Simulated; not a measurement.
**MgSe: the relaxed cell by functional**

The starting cell, a database entry at a slightly rescaled volume:

```xyz
2
Lattice="0.0000 2.7160 2.7160 2.7160 0.0000 2.7160 2.7160 2.7160 0.0000" Properties=species:S:1:pos:R:3 pbc="T T T"
Mg    0.0000    0.0000    0.0000
Se    2.7160    2.7160    2.7160
```

Atoms and cell were relaxed at zero pressure with plane-wave PAW DFT (one set of PAW datasets, made under PBE, for all functionals; 420 eV, r2SCAN 500 eV; 8×8×8 Γ-centred mesh, fermi-dirac occupations of width 0.020 eV; no spin polarisation, no spin-orbit coupling, no dispersion correction), keeping the symmetry (Fm-3m, No. 225).

Task: How do the functionals compare?

Result: The relaxed conventional cells:

| functional | a (Å) | volume (Å³/atom) | formation energy (eV/atom) |
| --- | --- | --- | --- |
| LDA | 5.392 | 19.59 | -1.293 |
| PBEsol | 5.450 | 20.23 | -1.264 |
| PBE | 5.509 | 20.90 | -1.241 |
| r2SCAN | 5.473 | 20.49 | -1.462 |

LDA gives the smallest volume and PBE the largest, 6.7 % more, the usual order, since LDA overbinds and PBE's gradient terms loosen the lattice. PBEsol lies 3.3 % and r2SCAN 4.6 % over LDA. The formation energies span 0.22 eV an atom, lowest under r2SCAN.

Caveats: each relaxation keeps the start's symmetry, so a distorted cell may lie lower; computed cells are at 0 K with fixed nuclei; formation energies are at zero smearing against the elements' usual phases under the same functional, gases as free molecules, uncorrected.

Time and hardware: 5 timed runs behind this (inputs of 2 atoms) took 2.1 to 7.1 s of wall time each (median 2.5 s), on 2 threads of Intel Xeon Platinum 8488C (Sapphire Rapids). Launch command: `dft run input.yaml --threads 2 --pin off --max-ram 5632MiB --backend cpu --events-out ev --progress --plain --runs-dir out`. The hosts were shared, and the program was a development build.
